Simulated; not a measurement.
# AlP: the cost of one run

Method: reference: DFT, PBE, plane waves, PAW.

### Step 1. Starting point

It takes space group P6_3mc (No. 186, hexagonal). Conventional cell: a = 3.867 Å, b = 3.867 Å, c = 6.352 Å, α = 90.00°, β = 90.00°, γ = 120.00°. Al (site symmetry 3m) has 4 P at 2.37 to 2.38 Å as nearest neighbours. P (site symmetry 3m) has 4 Al at 2.37 to 2.38 Å as nearest neighbours.

As a file:

```cif
data_structure
_symmetry_space_group_name_H-M 'P6_3mc'
_symmetry_Int_Tables_number 186
_cell_length_a 3.8666
_cell_length_b 3.8666
_cell_length_c 6.3519
_cell_angle_alpha 90.000
_cell_angle_beta 90.000
_cell_angle_gamma 120.000
_cell_volume 82.24
loop_
_atom_site_label
_atom_site_type_symbol
_atom_site_symmetry_multiplicity
_atom_site_Wyckoff_symbol
_atom_site_fract_x
_atom_site_fract_y
_atom_site_fract_z
_atom_site_occupancy
Al1 Al 2 b 0.33333 0.66667 0.00016 1
P1 P 2 b 0.33333 0.66667 0.37484 1
```

### Step 2. Reference

Contents of input.yaml:

```yaml
crystal:
  lattice:
    - [3.8666283068, 0.0, 0.0]
    - [-1.9333141534, 3.3485983406, 0.0]
    - [0.0, 0.0, 6.3518502566]
  atoms:
    - { symbol: Al, position: [0.3333333333, 0.6666666667, 0.0001592628] }
    - { symbol: Al, position: [0.6666666667, 0.3333333333, 0.5001592628] }
    - { symbol: P, position: [0.3333333333, 0.6666666667, 0.3748407372] }
    - { symbol: P, position: [0.6666666667, 0.3333333333, 0.8748407372] }
kpoints:
  mp_grid: { grid: [6, 6, 4] }
hamiltonian:
  xc: pbe
scf:
  occupations: { method: fixed }
  n_extra_bands: 5
output:
  forces: true
  stress: true
  eigenvalues: true
  write_density: true
  write_potential: true
  elf: true
  volumetric_format: npy
```

Launch:

```bash
$ dft run input.yaml --threads 4 --pin off --max-ram 4608MiB --backend cpu --events-out ev --progress --plain --runs-dir out
```

**Question.** How long does this run take on 4 threads of Arm Neoverse N1, shared host, and how much memory does it need?

About 2 s, with a peak of 0.41 GiB.
